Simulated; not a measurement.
YbSe, DFT, LDA, PAW with the program's default frozen-core files, scalar-relativistic, run on 1 thread of Intel(R) Xeon(R) Platinum 8259CL CPU @ 2.50GHz (Skylake/Cascade Lake) on a shared host.

The cell is COD entry 1010894, as deposited and not checked against the literature; nothing was relaxed. It is an old determination, and later ones may differ.

Command: `dft run input.yaml --threads 1 --pin off --max-ram 3072MiB --backend cpu --events-out ev --progress --plain --runs-dir out`

```yaml
crystal:
  lattice:
    - [0.0, 2.9335, 2.9335]
    - [2.9335, 0.0, 2.9335]
    - [2.9335, 2.9335, 0.0]
  atoms:
    - { symbol: Yb, position: [0.0, 0.0, 0.0] }
    - { symbol: Se, position: [0.5, 0.5, 0.5] }
kpoints:
  mp_grid: { grid: [11, 11, 11] }
  band_path:
    path:
      - [0.0, 0.0, 0.0]
      - [0.5, 0.0, 0.5]
      - [0.625, 0.25, 0.625]
      - [0.375, 0.375, 0.75]
      - [0.0, 0.0, 0.0]
      - [0.5, 0.5, 0.5]
      - [0.5, 0.25, 0.75]
      - [0.5, 0.0, 0.5]
    npoints: 5
scf:
  occupations: { method: fermi_dirac, width: 0.08 }
hamiltonian:
  xc: lda
  pseudopotentials: { kind: paw }
output:
  forces: true
  stress: true
  eigenvalues: true
  efg: { contact_densities: true }
  write_density: true
  write_potential: true
  elf: true
  volumetric_format: npy
```

Problem. How large is the problem that the program sets up?

Solution. 56 irreducible k-points, 965 plane waves at Γ, 24 bands.

Problem. About how long does it take?

Solution. 9 s of wall time for 8 SCF iterations. Times on shared machines scatter by tens of per cent.

Problem. And the same cell and mesh by all-electron LAPW, asked for forces, stress, eigenvalues and the same band path, on the same hardware?

Solution. 43 s.
